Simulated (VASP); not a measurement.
# Tm (Im-3m) in VASP: notebook

Runs on Tm. Level: PBE. Tasks: single point.

All numbers are computed with VASP 6.6.1; they aren't measurements. Logs are shortened: lines on timing, memory, paths and dates and some standing lists are left out, and cuts for length are marked.

## Step 1: The crystal as given

It takes space group Im-3m (No. 229, cubic). Conventional cell: a = 3.941 Å, b = 3.941 Å, c = 3.941 Å, α = 90.00°, β = 90.00°, γ = 90.00°. Tm (site symmetry m-3m) is surrounded by 8 Tm at 3.41 Å.

This isn't the form of Tm at room conditions, which is hcp.

## Step 2: Single point, PBE, collinear spin, ferromagnetic start

INCAR reads:

```
ADDGRID  = F            
ALGO     = Normal         # electronic algorithm
EDIFF    = 1E-6           # SCF threshold, eV
ENCUT    = 400            # plane-wave cutoff, eV
GGA      = PE             # functional
ISIF     = 2              # what is computed and relaxed
ISMEAR   = -1             # smearing method
ISPIN    = 2              # spin polarisation
LASPH    = T              # aspherical terms in the spheres
LCHARG   = F              # write CHGCAR
LMAXMIX  = 6              # l up to which the mixer works
LORBIT   = 11             # projections on sites
LREAL    = Auto         
LWAVE    = F              # write WAVECAR
MAGMOM   = 2              # initial moments
NELM     = 100            # most SCF steps
PREC     = Accurate       # precision mode
SIGMA    = 0.1            # smearing width, eV
```

KPOINTS reads:

```
k-points
0
Gamma
  6 6 6
```

POSCAR reads:

```
Tm
1.0
   -1.9705499473      1.9705499473      1.9705499473
    1.9705499473     -1.9705499473      1.9705499473
    1.9705499473      1.9705499473     -1.9705499473
Tm
1
Direct
    0.0000000000      0.0000000000      0.0000000000
```

Potentials or basis: VASP PAW PBE potentials, release 64 (Tm).

On the command line:

```console
$ cat potpaw_PBE.64/Tm/POTCAR > POTCAR
$ mpirun -np 1 vasp_std > vasp.out
```

OUTCAR:

```text
EDIFF = 1E-6
   ENCUT = 400
   GGA = PE
   ISIF = 2
   ISMEAR = -1
   ISPIN = 2
   LASPH = T
   LORBIT = 11
   LREAL = Auto
   NELM = 100
   PREC = Accurate

 Found     16 irreducible k-points:

 Following reciprocal coordinates:
            Coordinates               Weight
  0.000000  0.000000  0.000000      1.000000
  0.166667  0.000000  0.000000     12.000000
  0.333333  0.000000  0.000000     12.000000
  0.500000  0.000000  0.000000      6.000000
  0.166667  0.166667  0.000000     24.000000
  0.333333  0.166667  0.000000     48.000000
   k-points           NKPTS =     16   k-points in BZ     NKDIM =     16   number of bands    NBANDS=     16
   number of dos      NEDOS =    301   number of ions     NIONS =      1
   total plane-waves  NPLWV =  13824
   dimension x,y,z NGX =    24 NGY =   24 NGZ =   24
   dimension x,y,z NGXF=    48 NGYF=   48 NGZF=   48
   ions per type =               1
   NGX,Y,Z   is equivalent  to a cutoff of  11.69, 11.69, 11.69 a.u.
   NGXF,Y,Z  is equivalent  to a cutoff of  23.38, 23.38, 23.38 a.u.
 SYSTEM =  unknown system
   PREC   = accura    normal or accurate (medium, high low for compatibility)
   ISTART =      0    job   : 0-new  1-cont  2-samecut
   ICHARG =      2    charge: 1-file 2-atom 10-const
   ISPIN  =      2    spin polarized calculation?
   LNONCOLLINEAR =      F non collinear calculations
   LSORBIT =      F    spin-orbit coupling
   LASPH  =      T    aspherical Exc in radial PAW
   ENCUT  =  400.0 eV  29.40 Ry    5.42 a.u.   5.57  5.57  5.57*2*pi/ulx,y,z
   NELM   =    100;   NELMIN=  2; NELMDL= -5     # of ELM steps
   EDIFF  = 0.1E-05   stopping-criterion for ELM
   LREAL  =      T    real-space projection
   EDIFFG = 0.1E-04   stopping-criterion for IOM
   NSW    =      0    number of steps for IOM
   IBRION =     -1    ionic relax: 0-MD 1-quasi-New 2-CG
   NFREE  =      0    steps in history (QN), initial steepest desc. (CG)
   ISIF   =      2    stress and relaxation
   ISYM   =      2    0-nonsym 1-usesym 2-fastsym
   POTIM  = 0.5000    time-step for ionic-motion
   TEBEG  =    0.0;   TEEND  =   0.0 temperature during run
   PSTRESS=    0.0 pullay stress
   NELECT =      23.0000    total number of electrons
   NUPDOWN=      -1.0000    fix difference up-down
   EMIN   =  10.00;   EMAX   =-10.00  energy-range for DOS
   EFERMI =   0.00;   METHOD = LEGACY
   ISMEAR =    -1;   SIGMA  =   0.10  broadening in eV -4-tet -1-fermi 0-gaus
   EFERMI_NEDOS =   21; number of points for ismear=-14 and -15
   IALGO  =     38    algorithm
   IMIX   =      4    mixing-type and parameters
     AMIX     =   0.40;   BMIX     =  1.00
     AMIX_MAG =   1.60;   BMIX_MAG =  1.00
  volume/ion in A,a.u.               =      30.61       206.55
  Fermi-wavevector in a.u.,A,eV,Ry     =   1.488367  2.812606 30.140115  2.215236
  Thomas-Fermi vector in A             =   2.601411
   LORBIT       =     11    0 simple, 1 ext, 2 COOP (PROOUT), +10 PAW based schemes
   GGA     = PE    functional components
   LHFCALC =     F    Hartree Fock is set to
   AEXX    =    0.0000 exact exchange contribution
   IVDW    =     0    specifies the selected vdW correction
   LEPSILON=     F    determine dielectric tensor
   LRPA    =     F    only Hartree local field effects (RPA)
 spin polarized calculation
  energy-cutoff  :      400.00
  volume of cell :       30.61
 maximum number of plane-waves:       586
 NGX is ok and might be reduce to    24

 number of electron      22.9999997 magnetization       1.1448535

 Free energy of the ion-electron system (eV)
  ---------------------------------------------------
  ext. energy  EPLUGINS =         0.00000000
  ---------------------------------------------------
  free energy    TOTEN  =        -4.11611976 eV

  energy without entropy =       -3.89475222  energy(sigma->0) =       -4.00543599

 E-fermi :   2.2873     XC(G=0): -10.1979

 val. band max:        2.2834406898   @ k =   0.3333   0.1667   0.1667
 cond. band min:       2.2898050694   @ k =   0.5000   0.0000   0.0000
 fundamental gap:      0.0063643796
 Fermi energy:         2.2873278955

 spin component 1

 k-point     1 :       0.0000    0.0000    0.0000
  band No.  band energies     occupation
      1     -48.1944      1.00000
      2     -21.1291      1.00000
      3     -21.1291      1.00000
      4     -21.1291      1.00000
      5      -3.0349      1.00000
      6       0.7159      1.00000
      7       0.7159      1.00000
      8       0.7159      1.00000
      9       1.2409      0.99997
     10       1.2409      0.99997
     11       1.2409      0.99997
     12       1.2663      0.99996
     13       5.1404      0.00000
     14       5.1404      0.00000
     15       5.1404      0.00000
     16       7.3823      0.00000

 k-point     2 :       0.1667    0.0000    0.0000
  band No.  band energies     occupation
      1     -48.1834      1.00000
      2     -21.2907      1.00000
      3     -21.1798      1.00000
      4     -21.1300      1.00000
      5      -2.2507      1.00000
      6       0.7260      1.00000
      7       0.7263      1.00000
      8       0.7395      1.00000
      9       1.2088      0.99998
     10       1.2146      0.99998
     11       1.2278      0.99997
     12       1.2499      0.99997
     13       4.5780      0.00000
     14       4.6624      0.00000
     15       5.9838      0.00000
     16       6.8812      0.00000

 k-point     3 :       0.3333    0.0000    0.0000
  band No.  band energies     occupation
      1     -48.1613      1.00000
      2     -21.5961      1.00000
      3     -21.2781      1.00000
      4     -21.1315      1.00000
      5      -0.4779      1.00000
      6       0.7473      1.00000
      7       0.7727      1.00000
      8       0.8003      1.00000
      9       1.1427      0.99999
     10       1.1745      0.99999
     11       1.2042      0.99998
     12       1.2516      0.99997
     13       3.5230      0.00000
     14       3.6868      0.00000
     15       7.2381      0.00000
     16       7.7692      0.00000

 k-point     4 :       0.5000    0.0000    0.0000
  band No.  band energies     occupation
      1     -48.1503      1.00000
      2     -21.7413      1.00000
      3     -21.3267      1.00000
      4     -21.1325      1.00000
      5       0.4159      1.00000
      6       0.7580      1.00000
      7       0.8196      1.00000
      8       0.8398      1.00000
      9       1.1187      0.99999
     10       1.1536      0.99999
     11       1.1938      0.99998
     12       1.2531      0.99997
     13       3.3067      0.00004
     14       3.4882      0.00001
     15       7.2114      0.00000
     16       8.2458      0.00000

 k-point     5 :       0.1667    0.1667    0.0000
  band No.  band energies     occupation
      1     -48.1669      1.00000
      2     -21.4981      1.00000
      3     -21.2446      1.00000
      4     -21.1661      1.00000
      5      -0.9043      1.00000
      6       0.7359      1.00000
      7       0.7699      1.00000
      8       0.7734      1.00000
      9       1.1589      0.99999
     10       1.1932      0.99998
     11       1.2135      0.99998
     12       1.2319      0.99997
     13       3.6787      0.00000
     14       3.9518      0.00000
     15       6.6727      0.00000
     16       7.5842      0.00000

 k-point     6 :       0.3333    0.1667    0.0000
  band No.  band energies     occupation
      1     -48.1503      1.00000
      2     -21.6652      1.00000
      3     -21.3630      1.00000
      4     -21.1796      1.00000
      5       0.6885      1.00000
      6       0.7772      1.00000
      7       0.8117      1.00000
      8       0.8348      1.00000
      9       1.1495      0.99999
     10       1.1612      0.99999
     11       1.2053      0.99998
     12       1.2500      0.99997
     13       3.0227      0.00064
     14       3.3979      0.00002
     15       7.0774      0.00000
     16       8.1213      0.00000

 [... further k-points ...]

 spin component 2

 k-point     1 :       0.0000    0.0000    0.0000
  band No.  band energies     occupation
      1     -47.6602      1.00000
      2     -20.7629      1.00000
      3     -20.7629      1.00000
      4     -20.7629      1.00000
      5      -3.1397      1.00000
      6       1.8355      0.98921
      7       1.9698      0.95990
      8       1.9698      0.95989
      9       1.9698      0.95989
     10       2.1238      0.83684
     11       2.1239      0.83679
     12       2.1239      0.83679
     13       5.1970      0.00000
     14       5.1970      0.00000
     15       5.1970      0.00000
     16       7.3878      0.00000

 k-point     2 :       0.1667    0.0000    0.0000
  band No.  band energies     occupation
      1     -47.6487      1.00000
      2     -20.9329      1.00000
      3     -20.8157      1.00000
      4     -20.7640      1.00000
      5      -2.3481      1.00000
      6       1.7858      0.99341
      7       1.9386      0.97033
      8       1.9498      0.96691
      9       1.9632      0.96236
     10       2.1141      0.84970
     11       2.1390      0.81499
     12       2.1467      0.80313
     13       4.6306      0.00000
     14       4.7128      0.00000
     15       6.0573      0.00000
     16       6.9004      0.00000

 k-point     3 :       0.3333    0.0000    0.0000
  band No.  band energies     occupation
      1     -47.6254      1.00000
      2     -21.2533      1.00000
      3     -20.9180      1.00000
      4     -20.7659      1.00000
      5      -0.5618      1.00000
      6       1.7166      0.99669
      7       1.8859      0.98226
      8       1.9004      0.97955
      9       1.9627      0.96254
     10       2.1259      0.83407
     11       2.1878      0.73008
     12       2.2207      0.66061
     13       3.5713      0.00000
     14       3.7217      0.00000
     15       7.2852      0.00000
     16       7.8055      0.00000

 k-point     4 :       0.5000    0.0000    0.0000
  band No.  band energies     occupation
      1     -47.6138      1.00000
      2     -21.4051      1.00000
      3     -20.9685      1.00000
      4     -20.7672      1.00000
      5       0.3413      1.00000
      6       1.6923      0.99740
      7       1.8490      0.98766
      8       1.8751      0.98405
      9       1.9640      0.96208
     10       2.2168      0.66938
     11       2.2237      0.65400
     12       2.2898      0.49381
     13       3.3110      0.00004
     14       3.4708      0.00001
     15       7.2521      0.00000
     16       8.3112      0.00000

 k-point     5 :       0.1667    0.1667    0.0000
  band No.  band energies     occupation
      1     -47.6312      1.00000
      2     -21.1504      1.00000
      3     -20.8837      1.00000
      4     -20.8018      1.00000
      5      -0.9909      1.00000
      6       1.7338      0.99607
      7       1.9024      0.97915
      8       1.9281      0.97319
      9       1.9342      0.97156
     10       2.1022      0.86431
     11       2.1843      0.73706
     12       2.1902      0.72536
     13       3.7376      0.00000
     14       3.9976      0.00000
     15       6.7085      0.00000
     16       7.6724      0.00000

 k-point     6 :       0.3333    0.1667    0.0000
  band No.  band energies     occupation
      1     -47.6138      1.00000
      2     -21.3253      1.00000
      3     -21.0074      1.00000
      4     -20.8162      1.00000
      5       0.6671      1.00000
      6       1.6987      0.99723
      7       1.8599      0.98627
      8       1.8805      0.98317
      9       1.9404      0.96980
     10       2.1645      0.77359
     11       2.2346      0.62894
     12       2.2727      0.53657
     13       3.0609      0.00044
     14       3.4148      0.00001
     15       7.1191      0.00000
     16       8.1836      0.00000

 [... further k-points ...]

------------------------ aborting loop because EDIFF is reached ----------------------------------------

  FORCE on cell =-STRESS in cart. coord.  units (eV):
  Direction    XX          YY          ZZ          XY          YZ          ZX
  --------------------------------------------------------------------------------------
  -------------------------------------------------------------------------------------
  Total        0.4572221      0.4572221      0.4572221      0.0000000     -0.0000000      0.0000000
  in kB       23.9340078     23.9340078     23.9340078      0.0000000     -0.0000000      0.0000000
  external PRESSURE =      23.9340078 kB  Pullay stress =       0.0000000 kB

 VOLUME and BASIS-vectors are now :
 -----------------------------------------------------------------------------
  energy-cutoff  :      400.00
  volume of cell :       30.61
      direct lattice vectors                 reciprocal lattice vectors
    -1.970549947  1.970549947  1.970549947     0.000000000  0.253736273  0.253736273
     1.970549947 -1.970549947  1.970549947     0.253736273  0.000000000  0.253736273
     1.970549947  1.970549947 -1.970549947     0.253736273  0.253736273  0.000000000

 POSITION                                       TOTAL-FORCE (eV/Angst)
 -----------------------------------------------------------------------------------
      0.00000      0.00000      0.00000         0.000000     -0.000000     -0.000000
 -----------------------------------------------------------------------------------
    total drift:                                0.000000      0.000000     -0.000000

  FREE ENERGIE OF THE ION-ELECTRON SYSTEM (eV)
  ---------------------------------------------------
  free  energy   TOTEN  =        -4.1161197639 eV

  energy  without entropy=       -3.8947522179  energy(sigma->0) =       -4.00543599

 total charge

# of ion       s       p       d       f       tot
--------------------------------------------------
    1        2.217   5.940   0.398  12.510  21.065

 magnetization (x)

# of ion       s       p       d       f       tot
--------------------------------------------------
    1        0.004  -0.030  -0.031   1.278   1.221
```

Run time: 76 s. Hardware: 1 thread of Intel Xeon Platinum 8259CL at 2.50GHz (Skylake/Cascade Lake), shared host; peak memory 0.16 GiB.

These settings aren't checked as converged: the numbers below hold their error.

Results:

```
Free energy                                           : -4.1161 eV
Pressure                                              : 2.4 GPa
Band gap on the k mesh                                : none (metal or under the smearing width)
Net moment                                            : 1.14 μB per cell
Site moments                                          : Tm +1.22 μB
Valence electrons inside the program's atomic spheres : Tm 21.07
```

Caveat: the k mesh is coarse (spacing up to 0.38 Å⁻¹), so the values aren't converged; the cutoff is under 1.25 times the usual one of these potentials, so pressure, stress and relaxed cells hold a basis-set (Pulay) error; the magnetic or orbital state may not be the lowest; spin-orbit coupling is left out, which moves the levels of the heavy elements.

## Step 3: Single point, PBE, collinear spin, ferromagnetic start

This run uses another cell than the first one, of the same volume but with other edges.

INCAR is that of step 2.

KPOINTS is that of step 2.

POSCAR reads:

```
Tm
1.0
   -1.8621100000      1.9916120000      1.9516370000
    1.9655340000     -2.0016460000      2.0650950000
    1.8577320000      1.9972680000     -1.9616710000
Tm
1
Direct
   -0.0415270000     -0.0161680000     -0.0347540000
```

Potentials or basis: VASP PAW PBE potentials, release 64 (Tm).

On the command line:

```console
$ cat potpaw_PBE.64/Tm/POTCAR > POTCAR
$ mpirun -np 1 vasp_std > vasp.out
```

It took 8.8 min on 1 thread of Intel Xeon Platinum 8259CL at 2.50GHz (Skylake/Cascade Lake), shared host; peak memory 0.19 GiB.

These settings aren't checked as converged: the numbers below hold their error.

What came out:

- Free energy: -4.1044 eV
- Pressure: 1.6 GPa
- Band gap on the k mesh: none (metal or under the smearing width)
- Net moment: 1.15 μB per cell
- Site moments: Tm +1.22 μB
- Valence electrons inside the program's atomic spheres: Tm 21.07

Caveat: the k mesh is coarse (spacing up to 0.38 Å⁻¹), so the values aren't converged; the cutoff is under 1.25 times the usual one of these potentials, so pressure, stress and relaxed cells hold a basis-set (Pulay) error; the magnetic or orbital state may not be the lowest; spin-orbit coupling is left out, which moves the levels of the heavy elements.

## Step 4: Single point, PBE, collinear spin, ferromagnetic start

INCAR, as its differences from that of step 3:

```diff
@@ -2,3 +2,3 @@
 ALGO     = Normal         # electronic algorithm
-EDIFF    = 1E-6           # SCF threshold, eV
+EDIFF    = 0.01           # SCF threshold, eV
 ENCUT    = 400            # plane-wave cutoff, eV
@@ -12,3 +12,3 @@
 LORBIT   = 11             # projections on sites
-LREAL    = Auto         
+LREAL    = F              # projectors in reciprocal space
 LWAVE    = F              # write WAVECAR
```

KPOINTS is that of step 3.

POSCAR reads:

```
Tm
1.0
   -1.9705499473      1.9705499473      1.9705499473
    1.9705499473     -1.9705499473      1.9705499473
    1.9705499473      1.9705499473     -1.9705499473
Tm
1
Direct
    0.0000000000      0.0000000000      0.0000000000
```

On the command line:

```console
$ cat potpaw_PBE.64/Tm/POTCAR > POTCAR
$ mpirun -np 1 vasp_std > vasp.out
```

It took 14 s on 1 thread of Intel Xeon Platinum 8259CL at 2.50GHz (Skylake/Cascade Lake), shared host; peak memory 0.16 GiB.

These settings aren't checked as converged: the numbers below hold their error.

What came out:

```yaml
Free_energy: -4.1035 eV
Pressure: 48.4 GPa
Band_gap_on_the_k_mesh: none (metal or under the smearing width)
Net_moment: 1.10 μB per cell
Site_moments: Tm +1.24 μB
Valence_electrons_inside_the_program's_atomic_spheres: Tm 21.04
```

Caveat: the k mesh is coarse (spacing up to 0.38 Å⁻¹), so the values aren't converged; the cutoff is under 1.25 times the usual one of these potentials, so pressure, stress and relaxed cells hold a basis-set (Pulay) error; the magnetic or orbital state may not be the lowest; the pressure on the cell as given is tens of GPa; spin-orbit coupling is left out, which moves the levels of the heavy elements.
